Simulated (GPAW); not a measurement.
Runs of GPAW 26.7.0 on TiC. The structure is cubic, space group Fm-3m (No. 225). The conventional cell has a = 4.331 Å, b = 4.331 Å, c = 4.331 Å, α = 90.00°, β = 90.00°, γ = 90.00°. Ti (site symmetry m-3m) is surrounded by 6 C at 2.17 Å. C (site symmetry m-3m) is surrounded by 6 Ti at 2.17 Å. The cell is a database's computed one.

```tsv
task	level	potentials or basis	U	cell	k mesh	cutoff (eV)	smearing	maxiter	optimizer	fmax	max steps	convergence	gap on the mesh (eV)	pressure (GPa)	V0 of scaled cells (Å³/atom)	B0 (GPa)
equation of state	PBE+D4	GPAW PAW data sets (gpaw-data 1.2.1), pw	-	as given	9 × 9 × 9	800	fermi-dirac 0.05 eV	150	-	-	-	-	-	-	10.02	265
single point	PBE	GPAW PAW data sets (gpaw-data 1.2.1), pw	-	as given	11 × 11 × 11	800	gaussian 0.019 eV	150	-	-	-	-	none	0.9	-	-
single point	PBE	GPAW PAW data sets (gpaw-data 1.2.1), pw	-	as given	11 × 11 × 11	800	gaussian 0.027 eV	150	-	-	-	-	none	0.9	-	-
single point	PBE	GPAW PAW data sets (gpaw-data 1.2.1), pw	-	as given	11 × 11 × 11	800	gaussian 0.016 eV	150	-	-	-	-	none	0.9	-	-
single point	PBE	GPAW PAW data sets (gpaw-data 1.2.1), pw	-	as given	11 × 11 × 11	800	gaussian 0.022 eV	150	-	-	-	-	none	0.9	-	-
single point	PBE	GPAW PAW data sets (gpaw-data 1.2.1), pw	-	as given	11 × 11 × 11	800	gaussian 0.012 eV	150	-	-	-	-	none	0.9	-	-
relaxation of cell and atoms	PBEsol+D3(BJ)+ATM	PAW data sets generated in the run's folder for this functional, pw	-	relaxed	11 × 11 × 11	800	fermi-dirac 0.05 eV	150	BFGS	0.02 eV/Å	60	density=1e-05 forces=0.0001	none	0.0	-	-
single point	PBEsol	PAW data sets generated in the run's folder for this functional, pw	-	as given	11 × 11 × 11	800	fermi-dirac 0.05 eV	150	-	-	-	-	none	-5.9	-	-
single point	PBE	GPAW PAW data sets (gpaw-data 1.2.1), pw	-	as given	11 × 11 × 11	800	gaussian 0.02 eV	150	-	-	-	-	none	0.9	-	-
equation of state	PBE	GPAW PAW data sets (gpaw-data 1.2.1), pw	-	as given	9 × 9 × 9	800	fermi-dirac 0.05 eV	150	-	-	-	-	-	-	10.22	(a)
single point	LDA+U	the program's PAW data sets (release 1.2.1) made for this functional, pw	Ti d U = 5 eV	as given	9 × 9 × 9	650	fermi-dirac 0.05 eV	120	-	-	-	default	none	(b)	-	-
single point	PBE	GPAW PAW data sets (gpaw-data 1.2.1), pw	-	as given	11 × 11 × 11	800	gaussian 0.011 eV	150	-	-	-	-	none	0.9	-	-
```

Alike in all rows: no spin polarisation.

**Question.** Fill in the values left out.

**Answer.** (a) 250; (b) -2.2.

Caveats: the real-space grid changes only in steps as the cell moves (some runs); pairwise dispersion overbinds metals, which lowers pressure and volume (some runs); the cutoff is short for stress and forces, so pressures can be off by a GPa or more (some runs); U without spin polarisation on a metal has little footing (some runs); the U is typed as a test and isn't derived for this compound (some runs).

A k mesh can miss the band edges.

A gap of «none» marks a metal or a gap under the smearing width.

Not every run made on this cell is shown here.

Time and hardware: 12 timed runs behind this (inputs of 2 atoms) took 13 to 89 s of wall time each (median 18 s), on one thread of various Arm Neoverse and Intel Xeon processors. Among them: LDA+U single point, 13 s; PBE single point (7 runs), 17 to 20 s each; PBEsol single point, 21 s; PBE equation of state, 76 s; PBE+D4 equation of state, 89 s. The times give a sense of scale, and aren't a controlled comparison. The hosts were shared with other jobs.
